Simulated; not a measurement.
**LaAl5Ni2 (Immm): the equilibrium volume**

At what volume is LaAl5Ni2 (Immm) free of pressure?

Computed with an electronic-structure code (DFT PBE, scalar-relativistic, plane waves, PAW, unless a step's input says otherwise).

## 1. The system as given

The structure is orthorhombic, space group Immm (No. 71). The conventional cell has a = 4.018 Å, b = 7.037 Å, c = 9.683 Å, α = 90.00°, β = 90.00°, γ = 90.00°. Al (site symmetry mmm) has 2 Ni at 2.28 Å in its first shell of neighbours. Al (site symmetry m) has 3 Ni at 2.41 to 2.51 Å and 1 Al at 2.65 Å in its first shell of neighbours. La (site symmetry mmm) is surrounded by 4 Ni at 3.25 Å and 14 Al at 3.36 to 3.54 Å. Ni (site symmetry mm2) has 7 Al at 2.28 to 2.51 Å in its first shell of neighbours.

As a file:

```cif
data_structure
_symmetry_space_group_name_H-M 'P 1'
_symmetry_Int_Tables_number 1
_cell_length_a 6.3132
_cell_length_b 6.3132
_cell_length_c 6.3132
_cell_angle_alpha 142.891
_cell_angle_beta 112.253
_cell_angle_gamma 79.852
_cell_volume 136.90
loop_
_atom_site_label
_atom_site_type_symbol
_atom_site_fract_x
_atom_site_fract_y
_atom_site_fract_z
_atom_site_occupancy
Al1 Al 0.50000 0.00000 0.50000 1
Al2 Al 0.84934 0.66072 0.18862 1
Al3 Al 0.52790 0.33928 0.18862 1
Al4 Al 0.47210 0.66072 0.81138 1
Al5 Al 0.15066 0.33928 0.81138 1
La1 La 0.00000 0.00000 0.00000 1
Ni1 Ni 0.73572 0.23572 0.50000 1
Ni2 Ni 0.26428 0.76428 0.50000 1
```

Starting moments: Ni 0.80 μB.

## 2. The first run (PBE, 6×6×6 mesh)

Input file input.yaml:

```yaml
crystal:
  lattice:
    - [-2.00892429, 3.51874733, 4.84146247]
    - [2.00892429, -3.51874733, 4.84146247]
    - [2.00892429, 3.51874733, -4.84146247]
  atoms:
    - { symbol: Al, position: [0.5, 0.0, 0.5] }
    - { symbol: Al, position: [0.84933681, 0.6607177, 0.18861911] }
    - { symbol: Al, position: [0.52790141, 0.3392823, 0.18861911] }
    - { symbol: Al, position: [0.47209859, 0.6607177, 0.81138089] }
    - { symbol: Al, position: [0.15066319, 0.3392823, 0.81138089] }
    - { symbol: La, position: [0.0, 0.0, 0.0] }
    - { symbol: Ni, position: [0.73571632, 0.23571632, 0.5], spin: 0.8 }
    - { symbol: Ni, position: [0.26428368, 0.76428368, 0.5], spin: 0.8 }
basis:
  ecutwfc: 420
kpoints:
  mp_grid: { grid: [6, 6, 6] }
hamiltonian:
  xc: pbe
scf:
  occupations: { method: gaussian, width: 0.1 }
  lower_state_search: "off"
output:
  forces: true
  stress: true
  eigenvalues: true
  populations: true
magnetization:
  spin_polarized: true
```

Command:

```bash
$ dft run input.yaml --threads 8 --pin off --max-ram 14336MiB --backend cpu --events-out ev --progress --plain --runs-dir out
```

Standard output:

```text
Warning: RAYON_NUM_THREADS=8 ignored (pool sized by the plan → 8); use --threads N
La: projections on atomic orbitals take those of the free atom [Kr 4d10] 4f0 5s2 5p6 5d1 6s2, of charge +0.00 (hamiltonian.pseudopotentials.projection_atoms); the dataset's partial waves leave at most 1.9e-5 of an orbital's norm unspanned inside its sphere
Engine: dft, aarch64-unknown-linux-gnu
Pseudopotentials: kind: paw
Pseudopotential: Al, paw, valence charge 3, recommended cutoff 420 eV (normal), Al.paw
Pseudopotential: La, paw, valence charge 11, recommended cutoff 420 eV (normal), La.paw
Pseudopotential: Ni, paw, valence charge 18, recommended cutoff 420 eV (normal), Ni.paw
Functional definition: PBE
  parameter kappa = 0.804
  parameter beta = 0.06672455060314922
  exchange = pbe_x(kappa = kappa, mu = beta*pi^2/3)
  correlation = pbe_c(beta = beta)
Crystal: 8 atoms, lattice volume = 136.895 Å³
Basis set: ecut = 420 eV, 2693 PW (Γ), exchange–correlation on 90×90×90 points (8 copies of the dense FFT grid, shifted against one another)
Bands: 40, of which v1, the nominal top of the filled ones, is band 31 counted from 1 (30 counted from 0)
Symmetry: 8 space group operations
Space group: Immm (ITA 71), of the structure as read, at distance tolerance 5.2e-5 Å
Magnetic group: BNS 71.533 (UNI 631), of the structure as read, at distance tolerance 5.2e-5 Å
k-points: 46 of 216
Non-local potential: Al, projectors of the file, l = 0: 2, l = 1: 2, l = 2: 1
Non-local potential: La, projectors of the file, l = 0: 3, l = 1: 2, l = 2: 2, l = 3: 3
Non-local potential: Ni, projectors of the file, l = 0: 3, l = 1: 2, l = 2: 3, l = 3: 1
PAW form: soft (Blöchl's): semilocal exchange-correlation on the pseudo side does not see the compensation charge
PAW one-centre angular grid: Al, 110 points (default); XC on 64 Gauss nodes
PAW one-centre angular grid: La, 590 points (default); XC on 64 Gauss nodes
PAW one-centre angular grid: Ni, 590 points (default); XC on 64 Gauss nodes
Initial density: superposition of atomic densities (chi_scale 0.1, normalization cell, long waves kept (reshape's long-wave potential 0.00 eV rms))
Starting moments: Σ|m| = 1.6 μB on 2 of 8 sites
Initial wavefunctions: pseudopotential atomic-orbital guess
Functional: x = pbe(κ = 0.804, μ = 0.2195149727645171), c = pbe(β = 0.06672455060314922)
SCF iter   1: F=—  HF=-20622.741931 eV  |F-HF|=—  |Δ(HF+E_count)|=         —  Δρ=4.19e-2 (↑2.99e-2 ↓4.19e-2)  dr2=3.92e0  dr2_m=1.29e0  M=0.284 μB ∫|m|=0.473 μB  β_m=0.30  ethr=3.10e-3  ⟨swp⟩=6.4  Hψ=15247  notcnv=0
preconditioner: auto → Kerker (q_TF=auto, 2.391 Å⁻¹)  [metal: Δε(μ)=0.010 eV  Ē_g=6.930 eV  σ=0.100 eV  W_gap=0.06  n_scr=32 (ndim 8)  ℏωp=21.1 eV  f_vac=0.000  D(μ)=2.87/eV (n_scr^D=16)]
spin=Collinear: Kerker preconditioning applied to the charge; magnetization (m = ρ↑ − ρ↓) channel mixes plain (no charge-response kernel on spin).
SCF iter   2: F=—  HF=-20622.459077 eV  |F-HF|=—  |Δ(HF+E_count)|=   2.83e-1  Δρ=3.03e-2 (↑3.03e-2 ↓2.47e-2)  dr2=1.98e0  dr2_m=7.21e-1  M=0.251 μB ∫|m|=0.426 μB  β_m=0.30  ethr=3.10e-3  ⟨swp⟩=2.0  Hψ=4943  notcnv=0  defer=278
SCF iter   3: F=—  HF=-20622.047723 eV  |F-HF|=—  |Δ(HF+E_count)|=   4.11e-1  Δρ=3.25e-2 (↑9.00e-3 ↓3.25e-2)  dr2=1.41e0  dr2_m=4.73e-1  M=0.186 μB ∫|m|=0.329 μB  β_m=0.30  ethr=3.10e-3  ⟨swp⟩=2.1  Hψ=5125  notcnv=0  defer=278
SCF iter   4: F=—  HF=-20621.829596 eV  |F-HF|=—  |Δ(HF+E_count)|=   2.18e-1  Δρ=1.74e-2 (↑1.74e-2 ↓1.08e-2)  dr2=8.17e-2  dr2_m=2.47e-1  M=0.175 μB ∫|m|=0.318 μB  β_m=0.30  ethr=2.27e-3  ⟨swp⟩=2.9  Hψ=6457  notcnv=0  defer=275
SCF iter   5: F=—  HF=-20621.850754 eV  |F-HF|=—  |Δ(HF+E_count)|=   2.12e-2  Δρ=1.31e-2 (↑1.31e-2 ↓9.84e-3)  dr2=2.58e-2  dr2_m=1.63e-1  M=0.138 μB ∫|m|=0.262 μB  β_m=0.30  ethr=1.32e-4  ⟨swp⟩=1.8  Hψ=4589  notcnv=0  defer=267
SCF iter   6: F=—  HF=-20621.867320 eV  |F-HF|=—  |Δ(HF+E_count)|=   1.66e-2  Δρ=1.06e-2 (↑1.06e-2 ↓7.80e-3)  dr2=1.09e-2  dr2_m=1.06e-1  M=0.109 μB ∫|m|=0.219 μB  β_m=0.30  ethr=4.15e-5  ⟨swp⟩=2.0  Hψ=6170  notcnv=0  defer=267
SCF iter   7: F=—  HF=-20621.871943 eV  |F-HF|=—  |Δ(HF+E_count)|=   4.62e-3  Δρ=7.94e-3 (↑7.08e-3 ↓7.94e-3)  dr2=8.56e-4  dr2_m=7.08e-2  M=0.086 μB ∫|m|=0.179 μB  β_m=0.30  ethr=1.76e-5  ⟨swp⟩=1.5  Hψ=4133  notcnv=0  defer=267
SCF iter   8: F=—  HF=-20621.876635 eV  |F-HF|=—  |Δ(HF+E_count)|=   4.69e-3  Δρ=6.48e-3 (↑5.65e-3 ↓6.48e-3)  dr2=7.59e-4  dr2_m=4.62e-2  M=0.069 μB ∫|m|=0.149 μB  β_m=0.30  ethr=1.38e-6  ⟨swp⟩=2.0  Hψ=6161  notcnv=0  defer=267
SCF iter   9: F=—  HF=-20621.879400 eV  |F-HF|=—  |Δ(HF+E_count)|=   2.76e-3  Δρ=5.23e-3 (↑4.59e-3 ↓5.23e-3)  dr2=4.83e-4  dr2_m=3.02e-2  M=0.055 μB ∫|m|=0.124 μB  β_m=0.30  ethr=1.22e-6  ⟨swp⟩=2.0  Hψ=4640  notcnv=0  defer=267
Mixer restart at iter 9: flushing history
spin-set hold released at iteration 9 (site moments contracting): the magnetisation degrees of freedom join the quasi-Newton model from the next iteration; the mixer history was flushed
SCF iter  10: F=—  HF=-20621.881158 eV  |F-HF|=—  |Δ(HF+E_count)|=   1.76e-3  Δρ=4.04e-3 (↑4.04e-3 ↓3.90e-3)  dr2=1.98e-5  dr2_m=1.98e-2  M=0.044 μB ∫|m|=0.103 μB  β_m=0.57  ethr=7.80e-7  ⟨swp⟩=1.5  Hψ=4134  notcnv=0  defer=267
SCF iter  11: F=—  HF=-20621.889543 eV  |F-HF|=—  |Δ(HF+E_count)|=   8.39e-3  Δρ=4.63e-3 (↑2.77e-3 ↓4.63e-3)  dr2=5.34e-2  dr2_m=1.09e-3  M=0.009 μB ∫|m|=0.029 μB  β_m=0.65  ethr=3.19e-8  ⟨swp⟩=3.6  Hψ=10183  notcnv=0  defer=275
SCF iter  12: F=—  HF=-20621.884550 eV  |F-HF|=—  |Δ(HF+E_count)|=   4.99e-3  Δρ=3.45e-4 (↑3.45e-4 ↓2.14e-4)  dr2=3.00e-4  dr2_m=1.13e-5  M=-0.000 μB ∫|m|=0.008 μB  β_m=0.82  ethr=3.19e-8  ⟨swp⟩=3.8  Hψ=10327  notcnv=0  defer=272
SCF iter  13: F=—  HF=-20621.884554 eV  |F-HF|=—  |Δ(HF+E_count)|=   3.42e-6  Δρ=1.77e-4 (↑1.77e-4 ↓1.27e-4)  dr2=9.09e-5  dr2_m=1.59e-6  M=0.000 μB ∫|m|=0.003 μB  β_m=0.90  ethr=3.19e-8  ⟨swp⟩=2.0  Hψ=5327  notcnv=0  defer=273
SCF iter  14: F=—  HF=-20621.884535 eV  |F-HF|=—  |Δ(HF+E_count)|=   1.86e-5  Δρ=3.08e-5 (↑2.03e-5 ↓3.08e-5)  dr2=2.54e-6  dr2_m=6.94e-8  M=0.000 μB ∫|m|=0.001 μB  β_m=0.95  ethr=3.19e-8  ⟨swp⟩=2.0  Hψ=5089  notcnv=0  defer=273
iter 15 did not close the SCF: its close was put off for a magnetic moment that had not settled (scf_convergence_deferred on its scf_iter line)
SCF iter  15: F=-20621.884535 eV  HF=-20621.884535 eV  |F-HF|=1.08e-7  |Δ(HF+E_count)|=   1.44e-8  Δρ=6.87e-6 (↑3.21e-6 ↓6.87e-6)  dr2=9.25e-8  dr2_m=6.90e-9  M=0.000 μB ∫|m|=0.000 μB  β_m=0.87  ethr=1.61e-10  ⟨swp⟩=10.5  Hψ=17660  notcnv=0
iter 16 did not close the SCF: its close was put off for a magnetic moment that had not settled (scf_convergence_deferred on its scf_iter line)
SCF iter  16: F=-20621.884535 eV  HF=-20621.884535 eV  |F-HF|=2.10e-9  |Δ(HF+E_count)|=  9.42e-10  Δρ=1.32e-6 (↑1.32e-6 ↓7.42e-7)  dr2=3.70e-9  dr2_m=3.08e-10  M=0.000 μB ∫|m|=0.000 μB  β_m=0.93  ethr=1.49e-10  ⟨swp⟩=2.6  Hψ=11383  notcnv=0
SCF iter  17: F=-20621.884535 eV  HF=-20621.884535 eV  |F-HF|=3.27e-11  |Δ(HF+E_count)|=  8.99e-10  Δρ=1.95e-7 (↑1.95e-7 ↓1.63e-7)  dr2=7.93e-11  dr2_m=1.14e-11  M=0.000 μB ∫|m|=0.000 μB  ethr=5.96e-12  ⟨swp⟩=1.1  Hψ=9205  notcnv=0
WARN: the starting moments were not kept: the SCF closed with an absolute magnetisation of 1.3e-5 μB, where they sum to 1.6 μB in size (2 sites). That is at most 0.1 of that sum. Measured as dr2_m measures the in/out step, that magnetisation stands 7.9e-12 eV from none, at or under the dr2_threshold of 1.0e-7 eV: it is no larger than a step whose dr2_m would equal this threshold. The system may hold no moment; this SCF shows only that its start led to no more than that. To try another start: raise the starting moments (crystal.atoms[].spin, magnetization.per_species, magnetization.initial_magnetization, or on a non-collinear deck that types none of these the spinor_matrix: blocks that start its atoms; where the total moment is fixed, keep their sum and leave initial_magnetization as it is; typed ones take the place of any that the run laid by itself, positive ones on a crystal's lanthanoids without a Hubbard term where scf.initial_density.shell_occupations: [] is typed) or, if the notice of its spin-set hold's release reads "site moments contracting" or "site moments show no strong build", lengthen the hold (scf.mixing.spin_hold: { on: { confirm: 4 } }). Each may lead to a state that holds a moment. A second SCF, from the converged charge density, with the starting moments and any scf.initial_density.shell_occupations laid on it anew, would have followed, and was not run: the deck does not ask for one (magnetization.retry_lost_moments is false, the default). To let it run, set magnetization.retry_lost_moments: true and run the deck again, where that key's refused combinations let it; where memory then withholds it, that run's warning says so.
SCF 1 converged in 17 iterations: F = -20621.884535 eV  dr2 = 7.93e-11
SCF converged after 17 iterations
Magnetization: 0.0000 μB (31.0000 up, 31.0000 down)
Absolute magnetization: 0.0000 μB (∫|ρ↑−ρ↓|, with the PAW one-centre terms)
Spin contamination: 0.0000 ħ² per cell (⟨S²⟩ above its minimum at these occupations)
Per-site moments (μB) at R_I (Å): [(-7.810017912204743e-9, 0.941499666398371), (-5.630060005189431e-8, 0.9940846133496741), (-5.6300600065814904e-8, 0.9940846133496741), (-5.630059999482165e-8, 0.9940846133496744), (-5.630060002828605e-8, 0.9940846133496741), (1.5794354694076216e-6, 1.3420177391483832), (4.3000573849126314e-7, 0.941499666398371), (4.3000573835634673e-7, 0.941499666398371)]
Free energy (F): -20621.884535 eV
Harris-Foulkes:  -20621.884535 eV  (|F-HF|=3.27e-11)
Internal energy: -20621.867786 eV  (E = F + TS)
E sigma→0 (E₀):  -20621.876161 eV
Entropy (-TS):   -0.016749 eV (-2.094 meV/atom)
Fermi energy:    10.422795 eV
--- Per-component energies (eV) ---
  E_band       = -813.882910
  E_kinetic    = 878.928643
  E_local      = -11110.074212  (includes V_loc(G=0)·N_el)
  E_nonlocal   = 1415.764022
  E_hartree    = 4825.838762
  E_xc         = -510.671142
  E_vxc        = -515.085942  (∫ρ·V_xc dr)
  E_paw        = -11014.183942  (= ΣΔE_a)
  E_vpaw       = -1135.095138  (= ΣTr[D̂ρ^β])
  E_aug_tail   = 0.001022  (compensation charges beyond the density's cutoff)
  E_ewald      = -5107.470939
  E_smearing   = -0.016749  (= −TS)
  E_closure    = 0.000000  (closes the sum)
  Σ components = -20621.884535   (vs F -20621.884535, Δ=0.00e0)
--- Forces (eV/Å), atoms counted from 1 ---
  atom   1  Al     0.00000000     0.00000000    -0.00000000
  atom   2  Al     0.00000000     0.07455660    -0.07032609
  atom   3  Al     0.00000000     0.07455660     0.07032609
  atom   4  Al     0.00000000    -0.07455660    -0.07032609
  atom   5  Al     0.00000000    -0.07455660     0.07032609
  atom   6  La     0.00000000     0.00000000    -0.00000000
  atom   7  Ni     0.00000000     0.00000000     0.08498782
  atom   8  Ni     0.00000000     0.00000000    -0.08498782
  max |Σ_I F_I| component: 0.00e0 eV/Å
--- Stress (GPa, compression-positive) ---
        1.047310       0.000000       0.000000
        0.000000       1.274486       0.000000
        0.000000       0.000000       0.938747
  P = ⅓ Tr σ = 1.0868 GPa (10.868 kbar)
--- Band table (eV; the first three rows and the last of 92) ---
  k-point 0 ↑: bands = ["-92.9249", "-92.9249", "-53.3694", "-53.3691", "-53.3308", "-53.3306", "-53.2742", "-53.2742", "-22.0620", "-5.9667", "-5.8367", "-5.5526", "0.6339", "4.3627", "4.4924", "5.1883", "6.0111", "7.2874", "7.4978", "7.7255", "7.8355", "8.1818", "8.1855", "8.2143", "8.2455", "8.3334", "8.9172", "9.0843", "9.2619", "9.5373", "10.8810", "11.2928", "11.3793", "11.7313", "12.4219", "12.4717", "12.5544", "12.6248", "12.6302", "12.8449"]
  k-point 1 ↑: bands = ["-92.9249", "-92.9249", "-53.3693", "-53.3691", "-53.3308", "-53.3305", "-53.2743", "-53.2742", "-22.0545", "-5.9520", "-5.8228", "-5.6736", "0.9894", "3.9497", "5.2110", "5.3917", "6.0947", "7.0328", "7.2228", "7.4018", "7.6562", "7.9969", "8.1576", "8.1836", "8.3215", "8.3887", "8.7072", "8.9491", "9.2172", "9.6284", "9.8961", "10.1286", "12.1769", "12.3014", "12.4915", "12.4968", "12.5749", "12.5856", "12.6264", "12.8206"]
  k-point 2 ↑: bands = ["-92.9249", "-92.9249", "-53.3693", "-53.3692", "-53.3308", "-53.3305", "-53.2744", "-53.2743", "-22.0395", "-5.9218", "-5.9011", "-5.7943", "1.9622", "4.0299", "5.0236", "5.5597", "5.6201", "6.9454", "6.9546", "7.0024", "7.9013", "7.9401", "8.0944", "8.2305", "8.3330", "8.3611", "8.6016", "8.7789", "9.0133", "9.1834", "9.5031", "9.7878", "12.0554", "12.2017", "12.2991", "12.4672", "12.5497", "12.6709", "12.6975", "13.1880"]
  k-point 45 ↓: bands = ["-92.9249", "-92.9249", "-53.3694", "-53.3691", "-53.3308", "-53.3305", "-53.2742", "-53.2742", "-22.0616", "-5.9801", "-5.8714", "-5.5538", "1.8717", "2.1396", "4.0896", "5.9009", "7.0597", "7.1831", "7.3914", "7.5961", "7.8383", "7.8424", "7.9092", "8.0556", "8.2156", "8.3224", "9.4786", "9.7654", "10.4630", "10.7514", "10.9358", "11.5126", "11.8427", "12.1519", "12.2422", "12.4289", "12.4744", "12.5205", "12.5285", "12.5371"]
--- Löwdin populations: 8 sites ---
  site symbol       q [e]    m [muB]
     0     Al      3.0762     0.0000
     1     Al      3.1661     0.0000
     2     Al      3.1661     0.0000
     3     Al      3.1661     0.0000
     4     Al      3.1661     0.0000
     5     La     10.7708     0.0000
     6     Ni     17.5258     0.0000
     7     Ni     17.5258     0.0000
  spilling = 0.007047 (of n_electrons = 62.000000)
```

Run time: 7.9 s. Hardware: 8 threads of Arm Neoverse V1, shared host; peak memory 0.9 GiB.

Read off: volume 17.112 Å³/atom, pressure 1.09 GPa, metallic, no moment left.

(Continued in part 2 of 2.)
